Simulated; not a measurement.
# NaF (Villiaumite): the effect of functional

Crystal: NaF (Villiaumite).

```
CELL_PARAMETERS angstrom
0.00000 2.35053 2.35053
2.35053 0.00000 2.35053
2.35053 2.35053 0.00000
ATOMIC_POSITIONS crystal
Na 0.00000 0.00000 0.00000
F 0.50000 0.50000 0.50000
```

The cell isn't the ideal one: volume scaled by 1.04.

Alike in all runs:

```yaml
Program: an electronic-structure code
Task: single point
Potentials_or_basis: all-electron LAPW, scalar-relativistic
Cutoff: 255 eV (chosen from the basis error)
Basis_error_allowed: 0.001 eV/atom
k_mesh: 10 × 10 × 10
Occupations: fermi-dirac, width 0.05 eV
Spin: no spin polarisation
```

```csv
functional,gap on the mesh (eV),pressure (GPa)
LDA,5.74,-5.8
PBEsol,5.95,-2.0
r2SCAN,?,?
```

Q: What does the run with functional r2SCAN give?

A: gap on the mesh 6.90 eV; pressure -3.2 GPa.

A k mesh can miss the band edges.

Time and hardware: 3 timed runs behind this (inputs of 2 atoms) took 4.6 to 5.9 s of wall time each, on one thread of Intel Xeon Platinum 8259CL (Skylake/Cascade Lake). The hosts were shared with other jobs. The program was a development build.
